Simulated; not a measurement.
Wanted: the native input for a run.

* Task: single point
* Functional: PBEsol
* Potentials or basis: built-in PAW
* Cutoff: 420 eV (not typed: the program's choice for these potentials)
* k mesh: 6 × 6 × 3
* Occupations: fermi-dirac, width 0.05 eV
* Spin: collinear spin, ferromagnetic start
* Starting moments: [0.5, 0.0, 0.0] μB
* Fixed moment: 0.5 μB

The system is YbI2.

```
Yb I
1.0
     4.49570    0.00000    0.00000
    -2.24785    3.89339    0.00000
     0.00000    0.00000    7.69703
Yb I
1 2
Direct
  0.00000 0.00000 0.00000
  0.66667 0.33333 0.23088
  0.33333 0.66667 0.76912
```

The cell comes from a database or a generator and needn't be the stable form of this composition.

The input as run:

input.yaml

```yaml
crystal:
  lattice:
    - [4.4956981404, 0.0, 0.0]
    - [-2.2478490702, 3.8933887973, 0.0]
    - [0.0, 0.0, 7.697032]
  atoms:
    - { symbol: Yb, position: [0.0, 0.0, 0.0], spin: 0.5 }
    - { symbol: I, position: [0.6666666667, 0.3333333333, 0.230881] }
    - { symbol: I, position: [0.3333333333, 0.6666666667, 0.769119] }
hamiltonian:
  xc: pbesol
  pseudopotentials: { kind: paw }
magnetization:
  spin_polarized: true
  initial_magnetization: 0.5
  spin_locking: { lock_magnetization: hard }
kpoints:
  mp_grid: { grid: [6, 6, 3] }
scf:
  occupations: { method: fermi_dirac, width: 0.05 }
  lower_state_search: "off"
output:
  forces: true
  stress: true
  eigenvalues: true
  write_density: true
  write_potential: true
  elf: true
  volumetric_format: npy
```

Potentials or basis: built-in PAW.

Launch:

```sh
$ dft run input.yaml --threads 2 --pin off --max-ram 5632MiB --backend cpu --events-out ev --progress --plain --runs-dir out
```

Results of the run:

```yaml
Pressure: -1.8 GPa
Largest_force: 0.253 eV/Å
Net_moment: 0.50 μB per cell
Absolute_moment: 0.52 μB per cell
Site_moments: Yb +0.33; I +0.00 μB
```

Caveat: spin-orbit coupling is left out, which moves the levels of the heavy elements; this functional lacks dispersion, which binds the layers, so the pressure and a relaxed spacing across them are unreliable; the total moment is fixed, so each spin has its own Fermi level; without U or exact exchange the f levels are misplaced, which can shift volumes; the PAW data sets come from PBE, with cores solved anew for the run's functional, which leaves a small shift of forces and pressure; the thresholds are loose for stress.

Run time: 6.8 s on 2 threads of AMD EPYC 7R43 64-Core Processor (Zen 3), with other jobs on the host, peak memory 0.53 GiB.
